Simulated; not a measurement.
Write the native input for the program that does the following.

```
Task                : single point
Functional          : PBEsol
Potentials or basis : all-electron LAPW, scalar-relativistic
Cutoff              : 279 eV (chosen from the basis error)
Basis error allowed : 0.001 eV/atom
k mesh              : 10 × 10 × 10
Occupations         : fermi-dirac, width 0.05 eV
Spin                : no spin polarisation
```

Crystal: TaMoW.

```xyz
3
Lattice="0.0000 2.2861 6.7469 1.6019 0.0000 6.7469 1.6019 2.2861 0.0000" Properties=species:S:1:pos:R:3 pbc="T T T"
W     1.6019    2.2861    4.5351
Ta    1.6019    2.2861    8.9910
Mo    1.6019    2.2861   13.4613
```

The cell comes from a database or a generator and needn't be the stable form of this composition.

These files were run (other wordings do the same):

input.yaml

```yaml
crystal:
  lattice:
    - [0.0, 2.28605429, 6.74685179]
    - [1.60194805, 0.0, 6.74685179]
    - [1.60194805, 2.28605429, 0.0]
  atoms:
    - { symbol: W, position: [0.33609378, 0.33609378, 0.66390622] }
    - { symbol: Ta, position: [0.66630794, 0.66630794, 0.33369206] }
    - { symbol: Mo, position: [0.99759927, 0.99759927, 0.00240073] }
kpoints:
  mp_grid: { grid: [10, 10, 10] }
scf:
  occupations: { method: fermi_dirac, width: 0.05 }
hamiltonian:
  xc: pbesol
  pseudopotentials: { kind: all_electron, lapw: { basis_error: 0.001 } }
output:
  forces: true
  stress: true
  eigenvalues: true
  populations: true
```

Potentials or basis: all-electron LAPW, scalar-relativistic.

Command:

```sh
$ dft run input.yaml --threads 2 --pin off --max-ram 8192MiB --backend cpu --events-out ev --progress --plain --runs-dir out
```

Results of the run:

```
Pressure               : -6.0 GPa
Largest force          : 0.030 eV/Å
Band gap on the k mesh : none (metal or under the smearing width)
```

Wall time 3.1 min on 2 threads of Arm Neoverse V2, on a shared host, peak memory 1.3 GiB.
